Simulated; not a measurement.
# Hf₂Au: stiffness from a series of strains

```yaml
crystal:
  lattice:
    - [-1.61545, 1.61545, 5.80285]
    - [1.61545, -1.61545, 5.80285]
    - [1.61545, 1.61545, -5.80285]
  atoms:
    - { symbol: Hf, position: [0.34000, 0.34000, 0.00000] }
    - { symbol: Hf, position: [0.66000, 0.66000, 0.00000] }
    - { symbol: Au, position: [0.00000, 0.00000, 0.00000] }
```

Atoms are numbered in the order listed.

The cell is COD entry 1510176, as deposited and not checked against the literature; nothing was relaxed.

Spin polarisation is left out, and whether a magnetic state lies lower isn't shown here.

No spin–orbit coupling, which matters for the heavy atoms here.

These are results of an electronic-structure code, DFT, PBEsol, all-electron LAPW, scalar-relativistic, not measurements.

Numerical set-up: a Γ-centred 14×14×14 k mesh, Fermi–Dirac smearing of 0.05 eV, basis error target 0.5 meV/atom, no spin polarisation.

The strain is applied along the Cartesian axes of the cell as listed (the other components stay zero). Fractional coordinates are held (clamped ions).

σ is the change of stress from the unstrained cell, whose pressure is -2.44 GPa (positive in compression); in σ tension is positive, so slopes are stress–strain coefficients at that pressure. In a metal the k mesh adds noise.

Only quantities that a quadratic follows smoothly over the whole series are listed; rougher ones are left out.

```tsv
εzz	σzz (GPa)	σxx (GPa)
-0.0200	-3.67	-2.44
-0.0100	-1.81	-1.18
0.0000	0.00	0.00
0.0200	3.46	2.13
```

Problem. Fit the series and read off the stiffness at zero strain.

Solution. Least-squares fits y = p0 + p1 x + p2 x² to the rows give σzz (GPa): p1 = 178, p2 = -260; σxx (GPa): p1 = 114, p2 = -390. So C33 = 178 GPa and C13 = 114 GPa, for these axes.

Problem. One run, at εzz = 0.0100, is withheld. Predict its row.

Solution. The fits give 1.76, 1.10; the run gave 1.75, 1.10.

Timing: 5 timed runs behind this (inputs of 3 atoms) needed 5.8 to 7 min of wall time each (median 6.8 min), on one thread of Arm Neoverse V2. Launch command: `dft run input.yaml --threads 1 --pin off --max-ram 4096MiB --backend cpu --events-out ev --progress --plain --runs-dir out`. The hosts were shared, and the program was a development build.
